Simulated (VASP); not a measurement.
# CdI₂: relaxed cell and band gap, by functional

CdI₂, P-3m1 (no. 164), 3 atoms in the cell.

| Functional | Volume (Å³/atom) | Change from the starting volume (fraction) | Gap, path and mesh (eV) | Time (s) |
|---|---|---|---|---|
| revTPSS | 43.89 | 0.231 | 2.67 | 753 |
| MS1 | 40.67 | 0.140 | 2.81 | 525 |
| sregTM v2 | 36.81 | 0.032 | 2.65 | 421 |
| LAK | 39.08 | 0.096 | 2.91 | 672 |
| MS-B86bl | 50.31 | 0.411 | 2.80 | 2355 |

Limits: Spin-orbit coupling is left out, and with elements this heavy it changes the gap; rows 1, 2, 5: without a dispersion term, layers or chains that it would hold together drift apart.

## Input of the first row

INCAR.step1:
```
ALGO = Normal
EDIFF = 1E-5
ENCUT = 600
GGA = PE
GGA_COMPAT = F
ISIF = 2
ISMEAR = 0
KPAR = 4
LASPH = T
LCHARG = F
LREAL = F
LWAVE = T
NELM = 150
PREC = Accurate
SIGMA = 0.02
```

INCAR.step2:
```
ALGO = Normal
EDIFF = 1E-7
EDIFFG = -0.005
ENCUT = 600
GGA_COMPAT = F
IBRION = 2
ISIF = 3
ISMEAR = 0
ISTART = 1
KPAR = 4
LASPH = T
LCHARG = F
LMIXTAU = T
LREAL = F
LWAVE = F
METAGGA = RTPSS
NELM = 150
NSW = 60
PREC = Accurate
SIGMA = 0.02
```

INCAR.step3, as INCAR.step2 but for:
```
- ISTART = 1
- NSW = 60
+ NSW = 40
```

INCAR.step4, as INCAR.step3 but for:
```
- EDIFFG = -0.005
- IBRION = 2
- ISIF = 3
- NSW = 40
+ ISIF = 2
+ NBANDS = 20
```

KPOINTS:
```
k-points
0
Gamma
  6 6 3
```

KPOINTS_OPT:
```
path GMKGALHA,LM,KH
8
line-mode
reciprocal
 0.0000000000  0.0000000000  0.0000000000  G
 0.5000000000  0.0000000000  0.0000000000  M

 0.5000000000  0.0000000000  0.0000000000  M
 0.3333333333  0.3333333333  0.0000000000  K

 0.3333333333  0.3333333333  0.0000000000  K
 0.0000000000  0.0000000000  0.0000000000  G

 0.0000000000  0.0000000000  0.0000000000  G
 0.0000000000  0.0000000000  0.5000000000  A

 0.0000000000  0.0000000000  0.5000000000  A
 0.5000000000  0.0000000000  0.5000000000  L

 0.5000000000  0.0000000000  0.5000000000  L
 0.3333333333  0.3333333333  0.5000000000  H

 0.3333333333  0.3333333333  0.5000000000  H
 0.0000000000  0.0000000000  0.5000000000  A

 0.5000000000  0.0000000000  0.5000000000  L
 0.5000000000  0.0000000000  0.0000000000  M

 0.3333333333  0.3333333333  0.0000000000  K
 0.3333333333  0.3333333333  0.5000000000  H
```

POSCAR.step1:
```
CdI2
1.0
    4.2440000000      0.0000000000      0.0000000000
   -2.1220000000      3.6754118137      0.0000000000
    0.0000000000      0.0000000000      6.8590000000
I Cd
2 1
Direct
    0.6666666667      0.3333333333      0.7508000000
    0.3333333333      0.6666666667      0.2492000000
    0.0000000000      0.0000000000      0.0000000000
```

Commands (each step's output is kept before the next begins):
```
cat potpaw_PBE.64/I/POTCAR potpaw_PBE.64/Cd/POTCAR > POTCAR
cp INCAR.step1 INCAR
cp POSCAR.step1 POSCAR
mpirun -np 4 vasp_std > vasp.out
cp INCAR.step2 INCAR
mpirun -np 4 vasp_std > vasp.out
cp CONTCAR POSCAR
rm WAVECAR CHG
cp INCAR.step3 INCAR
mpirun -np 4 vasp_std > vasp.out
cp CONTCAR POSCAR
rm WAVECAR CHG
cp INCAR.step4 INCAR
mpirun -np 4 vasp_std > vasp.out
```

Changes of the last row against the first:
```
(steps 2 and 3 and 4)
- METAGGA = RTPSS
+ METAGGA = MSB86BL
```

VASP 6.6.1 took 753 s on 4 cores (Intel Xeon 6975P-C (Granite Rapids)), a shared host.
